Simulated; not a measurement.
Molecular dynamics on a 1×2×2 supercell (32 atoms) of RuSi (P2_13), relaxed with r2SCAN. Forces come from r2SCAN: constant energy and volume (NVE), velocities drawn at 300 K, steps of 3 fs. Classical nuclei, no spin polarisation; a few dozen steps show the first response, not equilibrium.

```yaml
crystal:
  lattice:
    - [4.7048235951, 0.0, 0.0]
    - [0.0, 9.4096471902, 0.0]
    - [0.0, 0.0, 9.4096471902]
  atoms:
    - { symbol: Si, position: [0.1624240179, 0.1687879911, 0.3312120089] }
    - { symbol: Si, position: [0.3375759821, 0.3312120089, 0.0812120089] }
    - { symbol: Si, position: [0.6624240179, 0.0812120089, 0.1687879911] }
    - { symbol: Si, position: [0.8375759821, 0.4187879911, 0.4187879911] }
    - { symbol: Ru, position: [0.8705990384, 0.3147004808, 0.1852995192] }
    - { symbol: Ru, position: [0.6294009616, 0.1852995192, 0.4352995192] }
    - { symbol: Ru, position: [0.3705990384, 0.4352995192, 0.3147004808] }
    - { symbol: Ru, position: [0.1294009616, 0.0647004808, 0.0647004808] }
    - { symbol: Si, position: [0.1624240179, 0.1687879911, 0.8312120089] }
    - { symbol: Si, position: [0.3375759821, 0.3312120089, 0.5812120089] }
    - { symbol: Si, position: [0.6624240179, 0.0812120089, 0.6687879911] }
    - { symbol: Si, position: [0.8375759821, 0.4187879911, 0.9187879911] }
    - { symbol: Ru, position: [0.8705990384, 0.3147004808, 0.6852995192] }
    - { symbol: Ru, position: [0.6294009616, 0.1852995192, 0.9352995192] }
    - { symbol: Ru, position: [0.3705990384, 0.4352995192, 0.8147004808] }
    - { symbol: Ru, position: [0.1294009616, 0.0647004808, 0.5647004808] }
    - { symbol: Si, position: [0.1624240179, 0.6687879911, 0.3312120089] }
    - { symbol: Si, position: [0.3375759821, 0.8312120089, 0.0812120089] }
    - { symbol: Si, position: [0.6624240179, 0.5812120089, 0.1687879911] }
    - { symbol: Si, position: [0.8375759821, 0.9187879911, 0.4187879911] }
    - { symbol: Ru, position: [0.8705990384, 0.8147004808, 0.1852995192] }
    - { symbol: Ru, position: [0.6294009616, 0.6852995192, 0.4352995192] }
    - { symbol: Ru, position: [0.3705990384, 0.9352995192, 0.3147004808] }
    - { symbol: Ru, position: [0.1294009616, 0.5647004808, 0.0647004808] }
    - { symbol: Si, position: [0.1624240179, 0.6687879911, 0.8312120089] }
    - { symbol: Si, position: [0.3375759821, 0.8312120089, 0.5812120089] }
    - { symbol: Si, position: [0.6624240179, 0.5812120089, 0.6687879911] }
    - { symbol: Si, position: [0.8375759821, 0.9187879911, 0.9187879911] }
    - { symbol: Ru, position: [0.8705990384, 0.8147004808, 0.6852995192] }
    - { symbol: Ru, position: [0.6294009616, 0.6852995192, 0.9352995192] }
    - { symbol: Ru, position: [0.3705990384, 0.9352995192, 0.8147004808] }
    - { symbol: Ru, position: [0.1294009616, 0.5647004808, 0.5647004808] }
kpoints:
  mp_grid: { grid: [4, 2, 2] }
hamiltonian:
  xc: r2scan
scf:
  occupations: { method: fermi_dirac, width: 0.026 }
md:
  ensemble: nve
  temperature: 300
  timestep: 3.0
  n_steps: 40
  initial_velocities: maxwell_boltzmann
  seed: 2819
```

Command: `dft run input.yaml --threads 4 --pin off --max-ram 5529MiB --backend cpu --events-out ev --progress --plain --runs-dir out`. It ended after 7.6 min on 4 threads of Intel(R) Xeon(R) Platinum 8488C (Sapphire Rapids), with other jobs on the host; peak host memory 3.4 GiB.

```csv
step,t (fs),T (K),free energy F from step 0 (meV/atom),kinetic energy (meV/atom),largest force (eV/Å)
0,0,300,0.0,37.6,0.00
1,3,291,1.2,36.4,0.45
2,6,264,4.5,33.1,0.87
3,9,226,9.4,28.2,1.25
4,12,180,15.2,22.6,1.55
5,15,135,20.8,16.9,1.75
6,18,97,25.6,12.2,1.84
7,21,71,29.0,8.9,1.82
8,24,58,30.5,7.3,1.83
9,27,59,30.5,7.3,1.82
10,30,70,29.0,8.7,1.77
11,33,87,26.8,10.9,1.70
12,36,107,24.3,13.4,1.62
13,39,126,21.9,15.7,1.54
14,42,141,20.0,17.6,1.44
15,45,151,18.7,19.0,1.34
16,48,158,17.9,19.7,1.31
17,51,161,17.5,20.2,1.49
18,54,162,17.4,20.3,1.60
19,57,163,17.3,20.4,1.63
20,60,164,17.2,20.5,1.57
21,63,164,17.2,20.5,1.44
22,66,163,17.3,20.4,1.25
23,69,160,17.6,20.1,1.30
24,72,156,18.2,19.5,1.33
25,75,150,19.0,18.7,1.33
26,78,142,19.9,17.8,1.30
```

The temperature starts at 300 K, is lowest at step 8 (58 K, 24 fs) and ends at 142 K. The atoms start on their lattice sites with kinetic energy alone, so much of it first passes into potential energy. The conserved energy stays within 0.26 meV an atom. By the last step the atoms have moved 0.06 Å in the root mean square, the drift of the whole cell taken out, 0.12 Å at most. The job's limit cut the run after 26 of 40 steps.

Positions (Å) and forces (eV/Å) at step 26:
```
Si   0.789   1.512   3.029    -0.365   0.861   0.656
Si   1.575   3.134   0.798     0.039  -0.216  -0.438
Si   3.110   0.780   1.618     0.069  -0.246  -0.527
Si   3.853   3.949   3.983     0.852  -0.054  -0.188
Ru   4.072   2.945   1.742     0.340   0.257   0.202
Ru   2.958   1.736   4.066     0.225  -0.243   0.342
Ru   1.744   4.066   2.982    -0.656   0.418  -0.528
Ru   0.608   0.587   0.603     0.000   0.728  -0.212
Si   0.791   1.566   7.733    -0.232   0.345   0.837
Si   1.569   3.084   5.453    -0.178   0.300   0.160
Si   3.123   0.867   6.304    -0.048  -1.086  -0.059
Si   3.956   3.922   8.680    -0.341   0.178  -0.434
Ru   4.054   2.981   6.446     0.296   0.240   0.026
Ru   2.945   1.779   8.792    -0.028  -0.505   0.513
Ru   1.689   4.091   7.681     0.550  -0.078  -0.071
Ru   0.652   0.612   5.331    -0.677   0.996  -0.352
Si   0.745   6.274   3.148     0.154  -0.001  -0.173
Si   1.602   7.859   0.712    -0.022  -0.430   0.598
Si   3.104   5.414   1.539    -0.156   0.604   0.398
Si   4.021   8.647   3.910    -0.706  -0.217   0.646
Ru   4.087   7.687   1.783     0.281  -0.751  -1.023
Ru   2.986   6.395   4.111    -0.600   0.848  -0.119
Ru   1.746   8.797   3.002     0.377  -0.790  -0.807
Ru   0.582   5.329   0.614     0.675   0.070   0.146
Si   0.784   6.316   7.799    -0.169  -0.152  -0.003
Si   1.641   7.919   5.413     0.159  -1.072   0.561
Si   3.068   5.444   6.316     0.502   0.429  -0.181
Si   3.981   8.611   8.625     0.010   0.486   0.160
Ru   4.118   7.683   6.444     0.344  -0.197  -0.535
Ru   2.983   6.468   8.752    -0.441  -0.453   0.794
Ru   1.795   8.832   7.679    -0.248  -0.432  -0.639
Ru   0.598   5.283   5.311    -0.008   0.162   0.250
```
